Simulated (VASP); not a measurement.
Crystal: Cs2InAgBr6.

```xyz
10
Lattice="0.0000 5.4585 5.4585 5.4585 0.0000 5.4585 5.4585 5.4585 0.0000" Properties=species:S:1:pos:R:3 pbc="T T T"
Cs    8.1878    8.1878    8.1878
Cs    2.7293    2.7293    2.7293
In    5.4585   10.9171    5.4585
Ag    5.4585    5.4585    5.4585
Br    2.6939    5.4585    5.4585
Br    5.4585    5.4585    2.6939
Br    8.2231    5.4585    5.4585
Br    5.4585    2.6939    5.4585
Br    5.4585    8.2231    5.4585
Br    5.4585    5.4585    8.2231
```

The cell comes from a database or a generator and needn't be the stable form of this composition.

Program: VASP 6.6.1. Alike in all runs: potentials or basis VASP PAW PBE potentials, release 64 (Cs_sv, In_d, Ag, Br); no spin polarisation; cell as given; k mesh 6 × 6 × 6; cutoff (eV) 520; smearing methfessel-paxton 0.1 eV. Hardware: 4 MPI ranks on AMD EPYC 9R45 (Zen 5), with other jobs on the host.

Problem. Order these runs on this cell by their wall time, lowest first.
A. task band structure; level PBEsol
B. task density of states; level PBEsol; k mesh for the DOS 9 × 9 × 9; occupations for the DOS tetrahedron
C. task band structure; level r2SCAN

Solution. B (170 s), A (810 s), C (2900 s).

Caveats: spin-orbit coupling is left out, which moves the levels of the heavy elements (some runs).
